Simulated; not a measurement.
# Zn6SeS5: the cost of one run

Method: DFT PBE, scalar-relativistic, plane waves, PAW.

1 further run of the same task is left out (it didn't finish).

## (1) Starting point

It takes space group P6_3mc (No. 186, hexagonal). Conventional cell: a = 3.845 Å, b = 3.845 Å, c = 6.305 Å, α = 90.00°, β = 90.00°, γ = 120.00°. Zn (site symmetry 3m) is surrounded by 4 S at 2.36 Å. S (site symmetry 3m) has 4 Zn at 2.36 Å as nearest neighbours.

As a file:

```cif
data_structure
_symmetry_space_group_name_H-M 'P6_3mc'
_symmetry_Int_Tables_number 186
_cell_length_a 3.8455
_cell_length_b 3.8455
_cell_length_c 6.3053
_cell_angle_alpha 90.000
_cell_angle_beta 90.000
_cell_angle_gamma 120.000
_cell_volume 80.75
loop_
_atom_site_label
_atom_site_type_symbol
_atom_site_symmetry_multiplicity
_atom_site_Wyckoff_symbol
_atom_site_fract_x
_atom_site_fract_y
_atom_site_fract_z
_atom_site_occupancy
Zn1 Zn 2 b 0.33333 0.66667 0.00522 1
S1 S 2 b 0.33333 0.66667 0.37978 1
```

It is the result of an earlier relaxation at this level (volume 20.19 Å³/atom; gap on the mesh: 2.08 eV).

## (2) The 5/1 superlattice along [001]

m/n counts planes of the exchanged element. Cell and atoms relax; the formation energy counts from both relaxed end members (-2111.3644 eV an atom, and -4394.7639 eV an atom for ZnSe).

The cell holds 6 Zn, 5 S, 1 Se: a = 3.879 Å, b = 3.879 Å, c = 19.083 Å, α = 90.00°, β = 90.00°, γ = 120.00°.

## (3) The relaxation run

Contents of input.yaml:

```yaml
crystal:
  lattice:
    - [3.8794677152, 0.0, 0.0]
    - [-1.9397338576, 3.3597175945, 0.0]
    - [0.0, 0.0, 19.0831221836]
  atoms:
    - { symbol: Zn, position: [0.3333333333, 0.6666666667, 0.0017399308] }
    - { symbol: Zn, position: [0.6666666667, 0.3333333333, 0.1684065975] }
    - { symbol: S, position: [0.3333333333, 0.6666666667, 0.1265934025] }
    - { symbol: S, position: [0.6666666667, 0.3333333333, 0.2932600692] }
    - { symbol: Zn, position: [0.3333333333, 0.6666666667, 0.3350732641] }
    - { symbol: Zn, position: [0.6666666667, 0.3333333333, 0.5017399308] }
    - { symbol: S, position: [0.3333333333, 0.6666666667, 0.4599267359] }
    - { symbol: S, position: [0.6666666667, 0.3333333333, 0.6265934025] }
    - { symbol: Zn, position: [0.3333333333, 0.6666666667, 0.6684065975] }
    - { symbol: Zn, position: [0.6666666667, 0.3333333333, 0.8350732641] }
    - { symbol: S, position: [0.3333333333, 0.6666666667, 0.7932600692] }
    - { symbol: Se, position: [0.6666666667, 0.3333333333, 0.9599267359] }
basis:
  ecutwfc: 420
kpoints:
  mp_grid: { grid: [12, 12, 2] }
hamiltonian:
  xc: pbe
scf:
  occupations: { method: gaussian, width: 0.02 }
output:
  forces: true
  stress: true
  eigenvalues: true
  populations: true
relax:
  adjacent_minimum: "off"
  f_tol: 0.01
  max_steps: 45
  cell: { stress_tol: 0.05 }
```

Run with:

```console
$ dft run input.yaml --threads 2 --pin off --max-ram 5120MiB --backend cpu --events-out ev --progress --plain --runs-dir out
```

Q: Estimate wall time and peak memory on 2 threads of AMD EPYC 7R43 (Zen 3), shared host.

About 4.8 min, with a peak of 0.92 GiB.
